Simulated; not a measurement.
# Settings compared: FeCO$_{3}$

Run with:

```bash
dft run input.yaml --threads 1 --pin off --max-ram 2560MiB --backend cpu --events-out ev --progress --plain --runs-dir out
```

The input file (plane waves):

```yaml
crystal:
  lattice:
    - [4.54586, 0.0, 0.0]
    - [-2.27293, 3.936834, 0.0]
    - [-2.27293, 1.312278, 4.732991]
  atoms:
    - { symbol: Fe, position: [0.0, 0.0, 0.0] }
    - { symbol: Fe, position: [0.5, 0.5, 0.5] }
    - { symbol: C, position: [0.25, 0.75, 0.75] }
    - { symbol: C, position: [0.75, 0.25, 0.25] }
    - { symbol: O, position: [0.5277, 0.75, 0.75] }
    - { symbol: O, position: [0.25, 0.0277, 0.75] }
    - { symbol: O, position: [0.9723, 0.4723, 0.75] }
    - { symbol: O, position: [0.4723, 0.25, 0.25] }
    - { symbol: O, position: [0.75, 0.9723, 0.25] }
    - { symbol: O, position: [0.0277, 0.5277, 0.25] }
  symmetry: { tolerance: 0.0003 }
kpoints:
  mp_grid: { grid: [5, 5, 5], shift: [0, 0, 0] }
magnetization:
  spin_polarized: false
scf:
  occupations: { method: gaussian, width: 0.0264 }
hamiltonian:
  pseudopotentials: { kind: paw }
  xc: pbe
basis:
  ecutwfc: 420
output:
  forces: true
  stress: true
  eigenvalues: true
```

Origin of the cell: a database entry, scaled a little.

Output of this run (shortened):

```
SCF iter   1: F=—  HF=-12862.572364 eV  Δρ=4.68e-3  dr2=6.70e-3  defer=1
SCF iter   2: F=—  HF=-12862.576569 eV  Δρ=2.30e-3  dr2=1.35e-3  defer=62
SCF iter   3: F=—  HF=-12862.577609 eV  Δρ=5.36e-4  dr2=9.92e-5  defer=24
SCF iter   4: F=—  HF=-12862.577693 eV  Δρ=1.35e-4  dr2=7.51e-6  defer=24
SCF iter   5: F=—  HF=-12862.577697 eV  Δρ=2.96e-5  dr2=2.98e-7  defer=24
SCF iter   6: F=-12862.577697 eV  HF=-12862.577697 eV  Δρ=8.22e-6  dr2=3.59e-8
SCF 1 converged in 6 iterations: F = -12862.577697 eV  dr2 = 3.59e-8
SCF converged after 6 iterations
Free energy (F): -12862.577697 eV
Harris-Foulkes:  -12862.577697 eV  (|F-HF|=6.90e-9)
Internal energy: -12862.577697 eV  (E = F + TS)
E sigma→0 (E₀):  -12862.577697 eV
Fermi energy:    11.508999 eV
--- Per-component energies (eV) ---
  E_band       = -673.643791
  E_kinetic    = 1939.284710
  E_local      = -7494.988284  (includes V_loc(G=0)·N_el)
  E_nonlocal   = 793.799990
  E_hartree    = 2949.494403
  E_xc         = -767.212561
  E_vxc        = -978.028067  (∫ρ·V_xc dr)
  E_paw        = -3886.223874  (= ΣΔE_a)
  E_vpaw       = -832.706069  (= ΣTr[D̂ρ^β])
  E_aug_tail   = 0.017007  (compensation charges beyond the density's cutoff)
  E_ewald      = -6396.749088
  E_smearing   = -0.000000  (= −TS)
  Σ components = -12862.577697   (vs F -12862.577697, Δ=0.00e0)
--- Forces (eV/Å), atoms counted from 1 ---
  atom   1  Fe     0.000000     0.000000     0.000000
  atom   2  Fe    -0.000000     0.000000     0.000000
  atom   3  C     -0.000000     0.000000     0.000000
  atom   4  C      0.000000     0.000000    -0.000000
  atom   5  O      2.543581     0.000000    -0.000000
  atom   6  O     -1.271790     2.202805    -0.000000
  atom   7  O     -1.271790    -2.202805     0.000000
  atom   8  O     -2.543581    -0.000000     0.000000
  atom   9  O      1.271790    -2.202805     0.000000
  atom  10  O      1.271790     2.202805    -0.000000
  max |Σ_I F_I| component: 4.44e-16 eV/Å
--- Stress (GPa, compression-positive) ---
       12.686596       0.000000       0.000000
        0.000000      12.686596      -0.000000
       -0.000000      -0.000000      -2.066842
  P = ⅓ Tr σ = 7.7688 GPa (77.688 kbar)
```

The same input was run again with these changes:

1. `scf.initial_density.chi_scale` default → 0.3; `scf.convergence.dr2_threshold` default → 1.0e-06
2. `basis.ecutrho_ratio` default → 4; `total_charge` default → -1; `kpoints.mp_grid.grid` [5, 5, 5] → [3, 3, 3]
3. `hamiltonian.hubbard` default → { sites: [{ species: Fe, l: d, u_eff: 8.0 }], double_counting: fll }; `scf.algorithm` default → density_mixing
4. `scf.max_iter` default → 3

| run | end | SCF iterations | P (GPa) | max force component (eV/Å) | gap on mesh (eV) | moment (μB) | ΔE(σ→0) (meV/atom) |
| --- | --- | --- | --- | --- | --- | --- | --- |
| base | converged | 6 | 7.77 | 2.544 | 0.84 | – | 0 |
| 1 | converged | 11 | 7.77 | 2.544 | 0.84 | – | 0.00 |
| 2 | converged | 10 | – | 2.648 | – | – | – |
| 3 | converged | 14 | 16.85 | 1.688 | 4.87 | – | – |
| 4 | SCF not converged | 3 | – | – | – | – | – |

Energies are compared only where functional, datasets, charge and starting cell are the same.

Not properties of the system: run 2 (too coarse or loose: `kpoints.mp_grid.grid` = [3, 3, 3]).

Caveats of the base run: the database entry stands far from equilibrium and may be faulty.

Run 1: the SCF threshold is loose for forces.
Run 2: charged cell with a uniform background, whose pressure depends on convention; no spin polarisation, so a magnetic state may lie lower; the k mesh is coarse if the cell is a metal.

The base run took 3.8 s of wall time on 1 CPU thread(s) of a shared host, from the program's own first density.
